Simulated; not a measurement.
input.yaml for YNiC$_{2}$

```yaml
crystal:
  lattice:
    - [3.61051776, 0.0, 0.0]
    - [0.0, 2.24279581, 2.99123466]
    - [0.0, -2.24279581, 2.99123466]
  atoms:
    - { symbol: "Y", position: [0.0, 0.00313647, 0.00313647] }
    - { symbol: Ni, position: [0.5, 0.61343209, 0.61343209] }
    - { symbol: C, position: [0.5, 0.45584038, 0.15059106] }
    - { symbol: C, position: [0.5, 0.15059106, 0.45584038] }
basis:
  ecutwfc: 260
kpoints:
  mp_grid: { grid: [1, 1, 1], shift: [0.5, 0.5, 0] }
hamiltonian:
  xc: pbe
scf:
  occupations: { method: fermi_dirac, width: 0.016 }
output:
  forces: true
  stress: true
  eigenvalues: true
```

Command:

```bash
dft run input.yaml --threads 1 --pin off --max-ram 1331MiB --backend cpu --events-out ev --progress --plain --runs-dir out
```

From the log (HF is the Harris–Foulkes energy, dr2 the density residual in eV):

```text
Warning: basis.ecutwfc = 260 eV is below the records' recommended 420 eV, and the density's cutoff is lower with it unless basis.ecutrho_ratio is high enough to keep the records' density cutoff: compare with a run at a higher cutoff
Pseudopotential: Y, paw, valence charge 11, recommended cutoff 420 eV (normal)
Pseudopotential: Ni, paw, valence charge 18, recommended cutoff 420 eV (normal)
Pseudopotential: C, paw, valence charge 4, recommended cutoff 420 eV (normal)
Crystal: 4 atoms, lattice volume = 48.444 Å³
Basis set: ecut = 260 eV, 459 PW (Γ), exchange–correlation on 40×40×40 points (8 copies of the dense FFT grid, shifted against one another)
Bands: 23, of which v1, the nominal top of the filled ones, is band 19 counted from 1 (18 counted from 0)
Symmetry: 2 space group operations
k-points: 1
Initial density: superposition of atomic densities, corrected by the library's trained network
SCF iter   1: HF=-10189.875687 eV  Δρ=6.66e-2  dr2=9.57e-1
SCF iter   2: HF=-10189.581554 eV  Δρ=2.41e-2  dr2=1.13e-1
SCF iter   3: HF=-10189.562680 eV  Δρ=6.43e-3  dr2=7.92e-3
SCF iter   4: HF=-10189.562165 eV  Δρ=2.06e-3  dr2=1.45e-3
SCF iter   5: HF=-10189.561982 eV  Δρ=2.56e-4  dr2=3.01e-5
SCF iter   6: HF=-10189.562149 eV  Δρ=6.83e-5  dr2=1.14e-6
SCF iter   7: HF=-10189.562149 eV  Δρ=1.95e-5  dr2=1.40e-7
SCF iter   8: F=-10189.562150 eV  HF=-10189.562150 eV  Δρ=3.85e-6  dr2=4.11e-9
SCF 1 converged in 8 iterations: F = -10189.562150 eV  dr2 = 4.11e-9
SCF converged after 8 iterations
Free energy (F): -10189.562150 eV
E sigma→0 (E₀):  -10189.551059 eV
Entropy (-TS):   -0.022181 eV (-5.545 meV/atom)
Fermi energy:    12.887831 eV
--- Forces (eV/Å), atoms counted from 1 ---
  atom   1  Y      0.00000000     2.92077346    -1.33556536
  atom   2  Ni     0.00000000    -0.46488418     1.28730751
  atom   3  C      0.00000000    -1.75914380    -1.22557395
  atom   4  C      0.00000000    -0.69681145     1.27386262
--- Stress (GPa, compression-positive) ---
      -11.899489       0.000000       0.000000
        0.000000       7.733779     -18.263368
        0.000000     -18.263366      14.104132
  P = ⅓ Tr σ = 3.3128 GPa (33.128 kbar)
```

These settings were drawn at random to show what each does; none of the numbers is a converged property of the crystal.

Timing: of two timed runs behind this (PBE single point; inputs of 4 atoms), the shorter needed 2 s of wall time and the longer 14 s, on one thread (processor not recorded). The program was a development build.
